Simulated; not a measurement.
# BePd: a fit and a missing row

BePd, Pm-3m, a = 2.798 Å. The structure is a COD entry; whether it is the stable form wasn't checked. The program: PBEsol, PAW, 420 eV, Γ-centred 14×14×14 mesh on 2 atoms, Gaussian smearing 0.10 eV; no spin polarisation. Symmetry fixes shape and atoms, so the cell is only scaled; pressure is positive in compression.

| V (Å³/atom) | P (GPa) |
| --- | --- |
| 10.291 | 13.62 |
| 10.620 | 6.23 |
| 10.948 | -0.01 |
| 11.277 | ? |
| 11.605 | -9.76 |

Question: Take V0 = 10.948 Å³/atom, count pressures from its P0 = -0.01 GPa, fit the third-order Birch–Murnaghan form to the other rows, and predict the missing pressure.

Answer: With the Eulerian strain f = ½[(V0/V)^(2/3) − 1] and y = (P − P0)/[3f(1 + 2f)^(5/2)], the form is the line y = B0 + 1.5 B0 (B0′ − 4) f. Rows (f, y): 0.02106, 194.6; 0.01024, 193.1; -0.01905, 188.0. Means f = 0.004083, y = 191.90; Σ(Δf)² = 0.0008613, ΣΔfΔy = 0.1434; the slope is their ratio. y = 191.2 + 166.6 f GPa, so B0 = 191.2 GPa and B0′ = 4 + 2 × (166.6)/(3 × 191.2) = 4.58. At V = 11.277, f = -0.00977, y = 189.57 and P = -5.30 GPa. The run gave -5.29 GPa, so the fit is 0.01 GPa too low, within twice the rms miss on the fitted rows (0.006 GPa).

Wall time of the runs with 2 atoms in the input, where recorded: PBEsol single point (4 runs), 3 to 3.5 s each; PBEsol cell relaxation, 10 s. They ran on one thread of Arm Neoverse V1. This isn't a like-for-like benchmark. The hosts were shared, so the times are rough. The program was a development build.
